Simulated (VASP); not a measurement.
# H4CN2O (P-42_1m) in VASP: electric field gradients with PBE

Aim: the electric field gradients of H4CN2O with PBE.

All numbers are computed with VASP 6.6.1; they aren't measurements. Logs are shortened: lines on timing, memory, paths and dates and some standing lists are left out, and cuts for length are marked.

## (1) The crystal as given

It takes space group P-42_1m (No. 113, tetragonal). Conventional cell: a = 5.578 Å, b = 5.578 Å, c = 4.686 Å, α = 90.00°, β = 90.00°, γ = 90.00°. Around H (site symmetry m) lie 1 N at 1.01 Å. H (site symmetry m) is surrounded by 1 N at 1.00 Å. Around C (site symmetry 2mm) lie 1 O at 1.26 Å and 2 N at 1.34 Å. N (site symmetry m) has 2 H at 1.00 to 1.01 Å as nearest neighbours. O (site symmetry 2mm) is surrounded by 1 C at 1.26 Å.

## (2) Electric field gradients, PBE

File INCAR:

```
ALGO     = Normal         # electronic algorithm
EDIFF    = 1E-8           # SCF threshold, eV
ENCUT    = 520            # plane-wave cutoff, eV
GGA      = PE             # functional
ISIF     = 2              # what is computed and relaxed
ISMEAR   = -1             # smearing method
LASPH    = True           # aspherical terms in the spheres
LCHARG   = False          # write CHGCAR
LEFG     = True         
LREAL    = Auto         
LWAVE    = False          # write WAVECAR
NBANDS   = 38             # bands
NELM     = 80             # most SCF steps
PREC     = Accurate       # precision mode
SIGMA    = 0.02           # smearing width, eV
```

File KPOINTS:

```
k-points
0
Gamma
  5 5 5
```

File POSCAR:

```
H4CN2O
1.0
    5.5780000000      0.0000000000      0.0000000000
    0.0000000000      5.5780000000      0.0000000000
    0.0000000000      0.0000000000      4.6860000000
H C N O
8 2 4 2
Direct
    0.2561000000      0.7561000000      0.2841000000
    0.7561000000      0.7439000000      0.7159000000
    0.7439000000      0.2439000000      0.2841000000
    0.2439000000      0.2561000000      0.7159000000
    0.1435000000      0.6435000000      0.9651000000
    0.6435000000      0.8565000000      0.0349000000
    0.8565000000      0.3565000000      0.9651000000
    0.3565000000      0.1435000000      0.0349000000
    0.0000000000      0.5000000000      0.3282500000
    0.5000000000      0.0000000000      0.6717500000
    0.1446700000      0.6446700000      0.1789400000
    0.6446700000      0.8553300000      0.8210600000
    0.8553300000      0.3553300000      0.1789400000
    0.3553300000      0.1446700000      0.8210600000
    0.0000000000      0.5000000000      0.5960800000
    0.5000000000      0.0000000000      0.4039200000
```

Potentials or basis: VASP PAW PBE potentials, release 64 (H, C, N, O).

Launch:

```console
> cat potpaw_PBE.64/H/POTCAR potpaw_PBE.64/C/POTCAR potpaw_PBE.64/N/POTCAR potpaw_PBE.64/O/POTCAR > POTCAR
> mpirun -np 1 vasp_std > vasp.out
```

OUTCAR:

```text
EDIFF = 1E-8
   ENCUT = 520
   GGA = PE
   ISIF = 2
   ISMEAR = -1
   LASPH = True
   LREAL = Auto
   NELM = 80
   PREC = Accurate

 ion  position               nearest neighbor table
   1  0.256  0.756  0.284-  11 1.01
   2  0.756  0.744  0.716-  12 1.01
   3  0.744  0.244  0.284-  13 1.01
   4  0.244  0.256  0.716-  14 1.01
   5  0.144  0.644  0.965-  11 1.00
   6  0.644  0.856  0.035-  12 1.00
   7  0.856  0.356  0.965-  13 1.00
   8  0.356  0.144  0.035-  14 1.00
   9  0.000  0.500  0.328-  15 1.26  13 1.34  11 1.34
  10  0.500  0.000  0.672-  16 1.26  14 1.34  12 1.34
  11  0.145  0.645  0.179-   5 1.00   1 1.01   9 1.34
  12  0.645  0.855  0.821-   6 1.00   2 1.01  10 1.34
  13  0.855  0.355  0.179-   7 1.00   3 1.01   9 1.34
  14  0.355  0.145  0.821-   8 1.00   4 1.01  10 1.34
  15  0.000  0.500  0.596-   9 1.26
  16  0.500  0.000  0.404-  10 1.26

  LATTYP: Found a simple tetragonal cell.
 ALAT       =     5.5780000000
 C/A-ratio  =     0.8400860523

  Lattice vectors:

 A1 = (   5.5780000000,   0.0000000000,   0.0000000000)
 A2 = (   0.0000000000,   5.5780000000,   0.0000000000)
 A3 = (   0.0000000000,   0.0000000000,   4.6860000000)

Analysis of symmetry for initial positions (statically):
=====================================================================
 Subroutine PRICEL returns:
 Original cell was already a primitive cell.

 Routine SETGRP: Setting up the symmetry group for a
 simple tetragonal supercell.

 Subroutine GETGRP returns: Found  8 space group operations
 (whereof  4 operations were pure point group operations)
 out of a pool of 16 trial point group operations.

The static configuration has the point symmetry S_4 .
 The point group associated with its full space group is D_2d.

Analysis of symmetry for dynamics (positions and initial velocities):
=====================================================================
 Subroutine PRICEL returns:
 Original cell was already a primitive cell.

 Routine SETGRP: Setting up the symmetry group for a
 simple tetragonal supercell.

 Subroutine GETGRP returns: Found  8 space group operations
 (whereof  4 operations were pure point group operations)
 out of a pool of 16 trial point group operations.

The dynamic configuration has the point symmetry S_4 .
 The point group associated with its full space group is D_2d.

 Subroutine INISYM returns: Found  8 space group operations
 (whereof  4 operations are pure point group operations),
 and found     1 'primitive' translations

----------------------------------------------------------------------------------------

                                     Primitive cell

  volume of cell :     145.8006

  direct lattice vectors                    reciprocal lattice vectors
     5.578000000  0.000000000  0.000000000     0.179275726  0.000000000  0.000000000
     0.000000000  5.578000000  0.000000000     0.000000000  0.179275726  0.000000000
     0.000000000  0.000000000  4.686000000     0.000000000  0.000000000  0.213401622

  length of vectors
     5.578000000  5.578000000  4.686000000     0.179275726  0.179275726  0.213401622

  position of ions in fractional coordinates (direct lattice)
     0.256100000  0.756100000  0.284100000
     0.756100000  0.743900000  0.715900000
     0.743900000  0.243900000  0.284100000
     0.243900000  0.256100000  0.715900000
     0.143500000  0.643500000  0.965100000
     0.643500000  0.856500000  0.034900000
[... 8 lines left out ...]
     0.000000000  0.500000000  0.596080000
     0.500000000  0.000000000  0.403920000

  ion indices of the primitive-cell ions
   primitive index   ion index
                 1           1
                 2           2
                 3           3
                 4           4
                 5           5
                 6           6
[... 8 lines left out ...]
                15          15
                16          16

[... 44 lines left out ...]
  0.400000  0.200000  0.400000     16.000000
  0.400000  0.400000  0.400000      8.000000
   k-points           NKPTS =     18   k-points in BZ     NKDIM =     18   number of bands    NBANDS=     38
   number of dos      NEDOS =    301   number of ions     NIONS =     16
   total plane-waves  NPLWV =  63504
   dimension x,y,z NGX =    42 NGY =   42 NGZ =   36
   dimension x,y,z NGXF=    84 NGYF=   84 NGZF=   72
   ions per type =               8   2   4   2
   NGX,Y,Z   is equivalent  to a cutoff of  12.52, 12.52, 12.77 a.u.
   NGXF,Y,Z  is equivalent  to a cutoff of  25.04, 25.04, 25.54 a.u.
 SYSTEM =  unknown system
   PREC   = accura    normal or accurate (medium, high low for compatibility)
   ISTART =      0    job   : 0-new  1-cont  2-samecut
   ICHARG =      2    charge: 1-file 2-atom 10-const
   ISPIN  =      1    spin polarized calculation?
   LNONCOLLINEAR =      F non collinear calculations
   LSORBIT =      F    spin-orbit coupling
   LASPH  =      T    aspherical Exc in radial PAW
   ENCUT  =  520.0 eV  38.22 Ry    6.18 a.u.  10.37 10.37  8.71*2*pi/ulx,y,z
   NELM   =     80;   NELMIN=  2; NELMDL= -5     # of ELM steps
   EDIFF  = 0.1E-07   stopping-criterion for ELM
   LREAL  =      T    real-space projection
   EDIFFG = 0.1E-06   stopping-criterion for IOM
   NSW    =      0    number of steps for IOM
   IBRION =     -1    ionic relax: 0-MD 1-quasi-New 2-CG
   NFREE  =      0    steps in history (QN), initial steepest desc. (CG)
   ISIF   =      2    stress and relaxation
   ISYM   =      2    0-nonsym 1-usesym 2-fastsym
   POTIM  = 0.5000    time-step for ionic-motion
   TEBEG  =    0.0;   TEEND  =   0.0 temperature during run
   PSTRESS=    0.0 pullay stress
   NELECT =      48.0000    total number of electrons
   NUPDOWN=      -1.0000    fix difference up-down
   EMIN   =  10.00;   EMAX   =-10.00  energy-range for DOS
   EFERMI =   0.00;   METHOD = LEGACY
   ISMEAR =    -1;   SIGMA  =   0.02  broadening in eV -4-tet -1-fermi 0-gaus
   EFERMI_NEDOS =   21; number of points for ismear=-14 and -15
   IALGO  =     38    algorithm
   IMIX   =      4    mixing-type and parameters
     AMIX     =   0.40;   BMIX     =  1.00
     AMIX_MAG =   1.60;   BMIX_MAG =  1.00
  volume/ion in A,a.u.               =       9.11        61.49
  Fermi-wavevector in a.u.,A,eV,Ry     =   1.130409  2.136163 17.385847  1.277824
  Thomas-Fermi vector in A             =   2.267105
   LORBIT       =      0    0 simple, 1 ext, 2 COOP (PROOUT), +10 PAW based schemes
   GGA     = PE    functional components
   LHFCALC =     F    Hartree Fock is set to
   AEXX    =    0.0000 exact exchange contribution
   IVDW    =     0    specifies the selected vdW correction
   LEPSILON=     F    determine dielectric tensor
   LRPA    =     F    only Hartree local field effects (RPA)
 non-spin polarized calculation
  energy-cutoff  :      520.00
  volume of cell :      145.80
 maximum number of plane-waves:      3957
 NGX is ok and might be reduce to    42
   NGX = 21   NGY = 21   NGZ = 17

 number of electron      47.9999986 magnetization

 Free energy of the ion-electron system (eV)
  ---------------------------------------------------
  ext. energy  EPLUGINS =         0.00000000
  ---------------------------------------------------
  free energy    TOTEN  =       -97.28472855 eV

  energy without entropy =      -97.28472855  energy(sigma->0) =      -97.28472855

 E-fermi :  -0.7101     XC(G=0):  -7.9078

 val. band max:       -1.1765159284   @ k =   0.0000   0.0000   0.0000
 cond. band min:       4.0048303198   @ k =   0.0000   0.0000   0.0000
 fundamental gap:      5.1813462482
 Fermi energy:        -0.7101353857

 k-point     1 :       0.0000    0.0000    0.0000
  band No.  band energies     occupation
      1     -21.7793      2.00000
      2     -21.5960      2.00000
      3     -18.2161      2.00000
      4     -18.1833      2.00000
      5     -17.1292      2.00000
      6     -17.1292      2.00000
[... 691 lines left out ...]
     35      10.1227      0.00000
     36      10.5350      0.00000
 [bands above 36 left out]

------------------------ aborting loop because EDIFF is reached ----------------------------------------

  FORCE on cell =-STRESS in cart. coord.  units (eV):
  Direction    XX          YY          ZZ          XY          YZ          ZX
  --------------------------------------------------------------------------------------
  -------------------------------------------------------------------------------------
  Total        3.0157538      3.0157538      8.0468118      0.0000000      0.0000000     -0.0000000
  in kB       33.1395927     33.1395927     88.4250110      0.0000000      0.0000000     -0.0000000
  external PRESSURE =      51.5680654 kB  Pullay stress =       0.0000000 kB

 VOLUME and BASIS-vectors are now :
 -----------------------------------------------------------------------------
  energy-cutoff  :      520.00
  volume of cell :      145.80
      direct lattice vectors                 reciprocal lattice vectors
     5.578000000  0.000000000  0.000000000     0.179275726  0.000000000  0.000000000
     0.000000000  5.578000000  0.000000000     0.000000000  0.179275726  0.000000000
     0.000000000  0.000000000  4.686000000     0.000000000  0.000000000  0.213401622

 POSITION                                       TOTAL-FORCE (eV/Angst)
 -----------------------------------------------------------------------------------
      1.42853      4.21753      1.33129         0.326839      0.326839      0.176205
      4.21753      4.14947      3.35471         0.326839     -0.326839     -0.176205
      4.14947      1.36047      1.33129        -0.326839     -0.326839      0.176205
      1.36047      1.42853      3.35471        -0.326839      0.326839     -0.176205
      0.80044      3.58944      4.52246        -0.000354     -0.000354     -0.706419
      3.58944      4.77756      0.16354        -0.000354      0.000354      0.706419
[... 8 lines left out ...]
      0.00000      2.78900      2.79323         0.000000      0.000000      1.365482
      2.78900      0.00000      1.89277         0.000000      0.000000     -1.365482
 -----------------------------------------------------------------------------------
    total drift:                                0.000000      0.000000      0.000000

  FREE ENERGIE OF THE ION-ELECTRON SYSTEM (eV)
  ---------------------------------------------------
  free  energy   TOTEN  =       -97.2847285541 eV

  energy  without entropy=      -97.2847285541  energy(sigma->0) =      -97.28472855

 Electric field gradients (V/A^2)
---------------------------------------------------------------------
 ion       V_xx      V_yy      V_zz      V_xy      V_xz      V_yz
---------------------------------------------------------------------
   1       1.125     1.125    -2.251    22.092    15.334    15.334
   2       1.125     1.125    -2.251   -22.092   -15.334    15.334
   3       1.125     1.125    -2.251    22.092   -15.334   -15.334
   4       1.125     1.125    -2.251   -22.092    15.334   -15.334
   5     -18.646   -18.646    37.292     3.166    -0.168    -0.168
   6     -18.646   -18.646    37.292    -3.166     0.168    -0.168
[... 8 lines left out ...]
  15     -59.007   -59.007   118.015   -63.394    -0.000     0.000
  16     -59.007   -59.007   118.015    63.394     0.000    -0.000
---------------------------------------------------------------------

 Electric field gradients after diagonalization (V/A^2)
 (convention: |V_zz| > |V_xx| > |V_yy|)
----------------------------------------------------------------------
 ion       V_xx      V_yy      V_zz     asymmetry (V_yy - V_xx)/ V_zz
----------------------------------------------------------------------
   1     -20.967   -14.664    35.631       0.177
   2     -20.967   -14.664    35.631       0.177
   3     -20.967   -14.664    35.631       0.177
   4     -20.967   -14.664    35.631       0.177
   5     -21.812   -15.481    37.293       0.170
   6     -21.812   -15.481    37.293       0.170
[... 8 lines left out ...]
  15     118.015     4.386  -122.401       0.928
  16     118.015     4.386  -122.401       0.928
----------------------------------------------------------------------

           NMR quadrupolar parameters

 Cq : quadrupolar parameter    Cq=e*Q*V_zz/h
 eta: asymmetry parameters     (V_yy - V_xx)/ V_zz
 Q  : nuclear electric quadrupole moment in mb (millibarn)
----------------------------------------------------------------------
 ion       Cq(MHz)       eta       Q (mb)
----------------------------------------------------------------------
   1       0.086       0.177       1.000
   2       0.086       0.177       1.000
   3       0.086       0.177       1.000
   4       0.086       0.177       1.000
   5       0.090       0.170       1.000
   6       0.090       0.170       1.000
[... 8 lines left out ...]
  15      -0.296       0.928       1.000
  16      -0.296       0.928       1.000
----------------------------------------------------------------------
```

Wall time 1.8 min (1 thread of AMD EPYC 9R45 (Zen 5), shared host); peak memory 0.23 GiB.

What came out:

```yaml
Free_energy: -97.2847 eV
Pressure: 5.2 GPa
Largest_force: 1.365 eV/Å
Band_gap_on_the_k_mesh: 5.18 eV, direct
```

Forces on the atoms (eV/Å):
```
H    0.327  0.327  0.176
H    0.327 -0.327 -0.176
H   -0.327 -0.327  0.176
H   -0.327  0.327 -0.176
H    0.000  0.000 -0.706
H    0.000  0.000  0.706
H    0.000  0.000 -0.706
H    0.000  0.000  0.706
C    0.000  0.000 -0.670
C    0.000  0.000  0.670
N    0.163  0.163  0.181
N    0.163 -0.163 -0.181
N   -0.163 -0.163  0.181
N   -0.163  0.163 -0.181
O    0.000  0.000  1.365
O    0.000  0.000 -1.365
```

Stress tensor (GPa, compression positive):
```
3.31 0.00 0.00
0.00 3.31 0.00
0.00 0.00 8.84
```

Electric field gradients, principal values (V/Å²):
| atom | Vxx | Vyy | Vzz |
| --- | --- | --- | --- |
| 1 H | -14.664 | -20.967 | 35.631 |
| 2 H | -14.664 | -20.967 | 35.631 |
| 3 H | -14.664 | -20.967 | 35.631 |
| 4 H | -14.664 | -20.967 | 35.631 |
| 5 H | -15.481 | -21.812 | 37.293 |
| 6 H | -15.481 | -21.812 | 37.293 |
| 7 H | -15.481 | -21.812 | 37.293 |
| 8 H | -15.481 | -21.812 | 37.293 |
| 9 C | -15.969 | -18.761 | 34.730 |
| 10 C | -15.969 | -18.761 | 34.730 |
| 11 N | 26.643 | 48.071 | -74.714 |
| 12 N | 26.643 | 48.071 | -74.714 |
| 13 N | 26.643 | 48.071 | -74.714 |
| 14 N | 26.643 | 48.071 | -74.714 |
| 15 O | 4.386 | 118.015 | -122.401 |
| 16 O | 4.386 | 118.015 | -122.401 |

Caveat: the standard files for N, O and F lose accuracy on very short bonds; an odd mesh through Γ misses points on the zone boundary, where band edges often lie; forces of over 1 eV/Å show positions far from the minimum, so gaps and moduli don't describe the material at rest. A hybrid or GW would open this gap; PBE tends to underestimate it.
